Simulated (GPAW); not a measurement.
# Ga2O3 (P1) in GPAW: notebook

Runs on Ga2O3. Level: PBE. Tasks: dielectric tensor.

All numbers are computed with GPAW 26.7.0; they aren't measurements. Logs are shortened: lines on timing, memory, paths and dates and some standing lists are left out, and cuts for length are marked. The log counts tension as positive stress, the text compression.

## Step 1: The cell of the first run

The typed cell holds 10 atoms: a = 5.322 Å, b = 5.322 Å, c = 5.322 Å, α = 55.82°, β = 55.82°, γ = 55.82°.

## Step 2: Dielectric tensor, PBE (all atoms moved at random, sigma 0.15 Å a component)

Contents of run.py:

```python
import numpy as np
from ase.dft.bandgap import bandgap
from ase.io import read, write
from gpaw import GPAW, PW
from gpaw.response.df import DielectricFunction

atoms = read('POSCAR')

calc = GPAW(mode=PW(650),
            xc='PBE',
            kpts={'size': (3, 3, 3), 'gamma': True},
            occupations={'name': 'fermi-dirac', 'width': 0.001},
            nbands=44,
            convergence={'density': 1e-06},
            maxiter=150,
            txt='gpaw.txt')
atoms.calc = calc
energy = atoms.get_potential_energy()
calc.write('gs.gpw')
write('result.traj', atoms)
print(f'Energy: {energy:.6f} eV')
print('Fermi level:', round(calc.get_fermi_level(), 4), 'eV')
print(f'Gap: {bandgap(calc)[0]:.4f} eV, direct: {bandgap(calc, direct=True)[0]:.4f} eV')

for size in [(3, 3, 3)]:
    name = 'x'.join(str(n) for n in size)
    dense = calc.fixed_density(kpts={'size': size, 'gamma': True},
                               nbands=110, convergence={'bands': 104, 'eigenstates': 1e-7},
                               update_fermi_level=True, txt=f'dense-{name}.txt')
    dense.write(f'{name}.gpw', mode='all')
    df = DielectricFunction(f'{name}.gpw', frequencies=np.array([0.0]), hilbert=False, eta=0.001,
                            ecut=80, nbands=104, intraband=False, txt=f'df-{name}.txt')
    for xc in ['RPA']:
        for direction in ['x', 'y', 'z', [0, 1, 1], [1, 0, 1], [1, 1, 0]]:
            e0, e = df.get_macroscopic_dielectric_constant(xc=xc, direction=direction)
            print(f'{name} {xc} {direction}: {e0:.4f} without, {e:.4f} with local fields')
```

Contents of POSCAR:

```
Ga2O3
1.0
    2.4912496600      1.4383236600      4.4776700000
   -2.4912496600      1.4383236600      4.4776700000
    0.0000000000     -2.8766473200      4.4776700000
Ga O
4 6
Direct
    0.3275383300      0.3730255000      0.4339260900
    0.1226850000      0.1996506100      0.1309869800
    0.6575711600      0.6681613400      0.6067828300
    0.8117986800      0.8606050300      0.8644208700
    0.5719675800      0.9374977000      0.2597667500
    0.2931015800      0.5446146900      0.8991745800
    0.9691647800      0.1972850700      0.5753189600
    0.4882741500      0.0028275800      0.7620414600
    0.7493726300      0.4250905300      0.0293894900
    0.0085261100      0.7912419500      0.4381919900
```

Potentials or basis: GPAW PAW data sets (gpaw-data 1.2.1), pw.

Launch:

```
$ OMP_NUM_THREADS=1 python run.py
```

gpaw.txt:

```text
__  _  _
 | _ |_)|_||  |
 |__||  | ||/\| - 26.7.0

Input parameters:
  mode=PW(ecut=650.0),
  convergence={'density': 1e-06},
  kpts=MonkhorstPack(size=(3, 3, 3), gamma=True),
  maxiter=150,
  nbands=44,
  occupations=Occupations(name='fermi-dirac', width=0.001),
  xc=XC(name='PBE')

Diagonalizing LCAO Hamiltonian
Converting LCAO to pw mode

            Ga

           O Ga
                 O
          O
        O      O
            Ga O

            Ga

Atoms  # Å, Bohr magnetons
|   | symbol |         x |         y |         z |    initial magnetic moments |
|---|--------|-----------|-----------|-----------|-----------------------------|
| 0 |     Ga | -0.113320 | -0.240615 |  5.079871 | ( 0.0000,  0.0000,  0.0000) |
| 1 |     Ga | -0.191741 |  0.086820 |  2.029829 | ( 0.0000,  0.0000,  0.0000) |
| 2 |     Ga | -0.026383 |  0.161332 |  8.653166 | ( 0.0000,  0.0000,  0.0000) |
| 3 |     Ga | -0.121589 | -0.081176 | 11.359063 | ( 0.0000,  0.0000,  0.0000) |
| 4 |      O | -0.910627 |  1.423842 |  7.922037 | ( 0.0000,  0.0000,  0.0000) |
| 5 |      O | -0.626582 | -1.381701 |  7.777224 | ( 0.0000,  0.0000,  0.0000) |
| 6 |      O |  1.922945 |  0.022743 |  7.799066 | ( 0.0000,  0.0000,  0.0000) |
| 7 |      O |  1.209369 | -1.485761 |  5.611162 | ( 0.0000,  0.0000,  0.0000) |
| 8 |      O |  0.807868 |  1.604715 |  5.390455 | ( 0.0000,  0.0000,  0.0000) |
| 9 |      O | -1.949941 | -0.110198 |  5.543177 | ( 0.0000,  0.0000,  0.0000) |

Unit cell  # Å
| periodic |         x |         y |        z |  lengths |    angles |
|----------|-----------|-----------|----------|----------|-----------|
|      yes |  2.491250 |  1.438324 | 4.477670 | 5.322089 | 55.821579 |
|      yes | -2.491250 |  1.438324 | 4.477670 | 5.322089 | 55.821579 |
|      yes |  0.000000 | -2.876647 | 4.477670 | 5.322089 | 55.821579 |

Number of symmetries: 1
Symmetry operations  # r_c * U_cc + t_c -> r_c
|   | kind |            matrix            |
|---|------|------------------------------|
| 0 |  E   |  1, 0, 0,  0, 1, 0,  0, 0, 1 |

BZ-sampling:
  Number of BZ points: 27
  Number of IBZ points: 14

  Monkhorst-Pack size: [3, 3, 3]
  Monkhorst-Pack shift: [0, 0, 0]

K-points  # in reciprocal-cell coordinates
|     |                                coordinates |     weight |
|-----|--------------------------------------------|------------|
|   0 | (  0.00000000,   0.00000000,   0.00000000) | 0.03703704 |
|   1 | (  0.00000000,   0.00000000,   0.33333333) | 0.07407407 |
|   2 | (  0.00000000,   0.33333333,  -0.33333333) | 0.07407407 |
|   3 | (  0.00000000,   0.33333333,   0.00000000) | 0.07407407 |
|   4 | (  0.00000000,   0.33333333,   0.33333333) | 0.07407407 |
|   5 | (  0.33333333,  -0.33333333,  -0.33333333) | 0.07407407 |
|   6 | (  0.33333333,  -0.33333333,   0.00000000) | 0.07407407 |
|   7 | (  0.33333333,  -0.33333333,   0.33333333) | 0.07407407 |
|   8 | (  0.33333333,   0.00000000,  -0.33333333) | 0.07407407 |
|   9 | (  0.33333333,   0.00000000,   0.00000000) | 0.07407407 |
| ... |                                            |            |
|  13 | (  0.33333333,   0.33333333,   0.33333333) | 0.07407407 |

Plane wave coefficients: 3642
Cutoff: 650.0 eV

Spin-components: 1 (collinear spins)
Bands:           44
Projectors:      50
Spin-degeneracy: 2
Datatype:        complex128

Parallelization:
  kpt:    1
  domain: 1
  band:   1

Density:
  Valence electrons: 48.0
  Components: 1
  Grid points: [32 32 32]
  Charge: 0.0  # |e|

Potential:
  Grid points: [32 32 32]

species:
  Ga:
    name:    Gallium
    Z:       31.0
    valence: 3
    core:    28
    charge:  0.0  # [|e|]
    compensation charges:
      type: gauss
      rc: 0.37  # [Å]
      lmax: 2
    cutoffs:
      filter: 2.06  # [Å]
      core: 4.17  # [Å]
    projectors
    | kind |    occ | energy [eV] | rcut [Å] |
    |------|--------|-------------|----------|
    |   4s |  2.000 |      -8.945 |    1.164 |
    |   4p |  1.000 |      -2.580 |    1.164 |
    |    s |        |      18.266 |    1.164 |
    |    p |        |      24.631 |    1.164 |
    |    d |        |       0.000 |    1.164 |

    Using partial waves for Ga as LCAO basis

  O:
    name:    Oxygen
    Z:       8.0
    valence: 6
    core:    2
    charge:  0.0  # [|e|]
    compensation charges:
      type: gauss
      rc: 0.21  # [Å]
      lmax: 2
    cutoffs:
      filter: 1.17  # [Å]
      core: 0.83  # [Å]
    projectors
    | kind |    occ | energy [eV] | rcut [Å] |
    |------|--------|-------------|----------|
    |   2s |  2.000 |     -23.961 |    0.688 |
    |   2p |  4.000 |      -9.029 |    0.598 |
    |    s |        |       3.251 |    0.688 |
    |    p |        |      18.182 |    0.598 |
    |    d |        |       0.000 |    0.619 |

    Using partial waves for O as LCAO basis

Reference energy: -223783.799923  # eV

eigensolver:
  PPCG
  Converge bands: occupied
  niter=2

density mixing:
  MSR1-Mixer
  Pratt-step length: 0.05
  Maximum mixing coefficient: 0.75
  Old densities: 10
  SVD Regularization: 0.005
  Good broyden scale: 1.0
  Trust region scale: 1.0
  Backstep threshold: 4.0
  History deletion threshold: 6.0
  Fourier metric: weight=20.0, sigma=0.015

occupation numbers:
  Fermi-Dirac:
    width: 0.0010  # eV

poisson solver:
  ecut: 5200.0  # eV

xc functional:
  name: PBE with 2 nearest neighbor stencil

convergence criteria:
- Maximum integral of absolute [dens]ity change: 1e-06 electrons / valence electron
- Maximum [total energy] change in last 3 cyles: 0.0005 eV / valence electron
- Maximum integral of absolute [eigenst]ate change: 4e-08 eV^2 / valence electron
maximum number of iterations: 150

SCF iterations
|iter     | |      energy | eigst |  dens |
|---------|-|-------------|-------|-------|
|iter:   1| |  -65.182959 | +0.23 |       |
|iter:   2| |  -62.807776 | -1.63 | -0.67 |
|iter:   3| |  -56.236056 | -0.76 | -0.73 |
|iter:   4| |  -56.213174 | -2.75 | -1.36 |
|iter:   5| |  -56.221193c| -3.25 | -1.63 |
|iter:   6| |  -56.215855c| -3.88 | -2.30 |
|iter:   7| |  -56.215990c| -5.24 | -2.80 |
|iter:   8| |  -56.216027c| -6.08 | -3.23 |
|iter:   9| |  -56.216026c| -6.62 | -3.75 |
|iter:  10| |  -56.216026c| -7.76c| -4.13 |
|iter:  11| |  -56.216026c| -7.72c| -4.67 |
|iter:  12| |  -56.216026c| -8.44c| -5.19 |
|iter:  13| |  -56.216026c| -9.12c| -5.53 |
|iter:  14| |  -56.216026c| -9.82c| -6.02c|

Converged in 14 steps
Energy contributions relative to reference atoms: (reference = -223783.799923)

Energy contributions:
  Kinetic:         174.143082
  Coulomb:        -149.882610
  Zero:              1.588836
  External:          0.000000
  Xc:              -82.065334
  Entropy:          -0.000000
  Spinorbit:         0.000000
  ----------------------------
  Free energy:     -56.216026
  Extrapolated:    -56.216026

dipole moment: (-0.241048, 1.027802, -14.503769)  # |e|*Ang

Fermi level: 6.294
Eigenvalues  # (at kpt = [0.000, 0.000, 0.000])
| band index |      eig [eV] | occ [0-2] |
|------------|---------------|-----------|
|          0 |       -13.693 |     2.000 |
|        ... |               |           |
|         16 |         4.766 |     2.000 |
|         17 |         4.878 |     2.000 |
|         18 |         5.239 |     2.000 |
|         19 |         5.374 |     2.000 |
|         20 |         5.450 |     2.000 |
|         21 |         5.824 |     2.000 |
[... 8 lines left out ...]
|         30 |        16.027 |     0.000 |
|         31 |        16.335 |     0.000 |
|        ... |               |           |
|         43 |        23.970 |     0.000 |

Gap: 1.803 eV
Transition (v -> c):
  (s=0, k=0, n=23, [0.00, 0.00, 0.00]) -> (s=0, k=0, n=24, [0.00, 0.00, 0.00])
No difference between direct/indirect transitions
# Writing to gs.gpw (mode='')
```

It took 5 min on 1 thread of Arm Neoverse V1, shared host; peak memory 0.56 GiB.

Results:

```
Free energy                             : -56.2160 eV
Band gap on the k mesh                  : 1.80 eV, direct
Electronic dielectric tensor (diagonal) : 5.23, 4.74, 4.74
```

Electronic dielectric tensor:
```
5.23 0.06 0.00
0.06 4.74 0.01
0.00 0.01 4.74
```

Caveat: the k mesh is coarse (spacing up to 0.51 Å⁻¹), so the values aren't converged; the long-wavelength limit can be off by a per cent or two; an odd mesh through Γ misses points on the zone boundary, where band edges often lie.

## Step 3: Dielectric tensor, PBE (all atoms moved at random, sigma 0.15 Å a component)

run.py is that of step 2.

Changes to POSCAR since step 2:

```diff
@@ -2,5 +2,5 @@
 1.0
-    2.4912496600      1.4383236600      4.4776700000
-   -2.4912496600      1.4383236600      4.4776700000
-    0.0000000000     -2.8766473200      4.4776700000
+    2.5077484829      1.4478492599      4.5073243079
+   -2.5077484829      1.4478492599      4.5073243079
+    0.0000000000     -2.8956985197      4.5073243079
 Ga O
```

Potentials or basis: GPAW PAW data sets (gpaw-data 1.2.1), pw.

Launch:

```
$ OMP_NUM_THREADS=1 python run.py
```

gpaw.txt:

```text
__  _  _
 | _ |_)|_||  |
 |__||  | ||/\| - 26.7.0

Input parameters:
  mode=PW(ecut=650.0),
  convergence={'density': 1e-06},
  kpts=MonkhorstPack(size=(3, 3, 3), gamma=True),
  maxiter=150,
  nbands=44,
  occupations=Occupations(name='fermi-dirac', width=0.001),
  xc=XC(name='PBE')

Diagonalizing LCAO Hamiltonian
Converting LCAO to pw mode

            Ga

           O Ga
                 O
          O
        O      O
            Ga O

            Ga

Atoms  # Å, Bohr magnetons
|   | symbol |         x |         y |         z |    initial magnetic moments |
|---|--------|-----------|-----------|-----------|-----------------------------|
| 0 |     Ga | -0.114070 | -0.242208 |  5.113514 | ( 0.0000,  0.0000,  0.0000) |
[... 159 lines left out ...]
|iter:   4| |  -56.556645 | -2.77 | -1.35 |
|iter:   5| |  -56.564547c| -3.24 | -1.62 |
|iter:   6| |  -56.559275c| -3.89 | -2.30 |
|iter:   7| |  -56.559412c| -5.24 | -2.78 |
|iter:   8| |  -56.559451c| -6.07 | -3.21 |
|iter:   9| |  -56.559451c| -6.70 | -3.80 |
|iter:  10| |  -56.559451c| -7.69c| -4.15 |
|iter:  11| |  -56.559451c| -7.66c| -4.64 |
|iter:  12| |  -56.559451c| -8.50c| -5.32 |
|iter:  13| |  -56.559451c| -9.23c| -5.65 |
|iter:  14| |  -56.559451c| -9.86c| -5.97 |
|iter:  15| |  -56.559451c|-10.73c| -6.60c|

Converged in 15 steps
Energy contributions relative to reference atoms: (reference = -223783.799923)

Energy contributions:
  Kinetic:         157.389744
  Coulomb:        -136.046336
  Zero:              1.567323
  External:          0.000000
  Xc:              -79.470182
  Entropy:          -0.000000
  Spinorbit:         0.000000
  ----------------------------
  Free energy:     -56.559451
  Extrapolated:    -56.559451

dipole moment: (-0.229550, 1.032192, -14.674018)  # |e|*Ang

Fermi level: 6.050
Eigenvalues  # (at kpt = [0.000, 0.000, 0.000])
| band index |      eig [eV] | occ [0-2] |
|------------|---------------|-----------|
|          0 |       -13.776 |     2.000 |
|        ... |               |           |
|         16 |         4.539 |     2.000 |
|         17 |         4.648 |     2.000 |
|         18 |         5.011 |     2.000 |
|         19 |         5.138 |     2.000 |
|         20 |         5.211 |     2.000 |
|         21 |         5.592 |     2.000 |
[... 8 lines left out ...]
|         30 |        15.588 |     0.000 |
|         31 |        15.939 |     0.000 |
|        ... |               |           |
|         43 |        23.550 |     0.000 |

Gap: 1.631 eV
Transition (v -> c):
  (s=0, k=0, n=23, [0.00, 0.00, 0.00]) -> (s=0, k=0, n=24, [0.00, 0.00, 0.00])
No difference between direct/indirect transitions
# Writing to gs.gpw (mode='')
```

df-3x3x3.txt:

```text
FrequencyGridDescriptor(from 0.000 to 0.000 eV, 1 points)
FrequencyGridDescriptor(from 0.000 to 0.000 eV, 1 points)

Calculating chi0 body with:
    Ground state adapter containing:
    Number of spins: 1
    Number of kpoints: 27
    Number of irreducible kpoints: 14
    Number of completely occupied states: 24
    Number of partially occupied states: 24

    Linear response parametrization:
    q_c: [0.0, 0.0, 0.0]
    Number of frequency points: 1
    Planewave cutoff: 80.0
    Number of bands: 104
    Number of planewaves: 169
    Broadening (eta): 0.001

Integrating chi0 body.

Symmetries of q_c:
    Direct symmetries (Uq -> q): 1
    Indirect symmetries (TUq -> q): 1
In total 2 allowed symmetries.

Integral kind: response function

Calculating chi0 optical extensions with:
    Ground state adapter containing:
    Number of spins: 1
    Number of kpoints: 27
    Number of irreducible kpoints: 14
    Number of completely occupied states: 24
    Number of partially occupied states: 24

    Linear response parametrization:
    Number of frequency points: 1
    Planewave cutoff: 80.0
    Number of bands: 104
    Number of planewaves: 169
    Broadening (eta): 0.001
Integrating chi0 head and wings.

Symmetries of q_c:
    Direct symmetries (Uq -> q): 1
    Indirect symmetries (TUq -> q): 1
In total 2 allowed symmetries.

Integral kind: response function wings

Finished calculating chi0
```

It took 5.1 min on 1 thread of Arm Neoverse V1, shared host; peak memory 0.57 GiB.

What came out:

| Property | Result |
| --- | --- |
| Free energy | -56.5595 eV |
| Band gap on the k mesh | 1.63 eV, direct |
| Electronic dielectric tensor (diagonal) | 5.56, 4.94, 4.97 |

Electronic dielectric tensor:
```
5.56 0.07 0.02
0.07 4.94 0.01
0.02 0.01 4.97
```

Caveat: the k mesh is coarse (spacing up to 0.51 Å⁻¹), so the values aren't converged; the long-wavelength limit can be off by a per cent or two; an odd mesh through Γ misses points on the zone boundary, where band edges often lie.
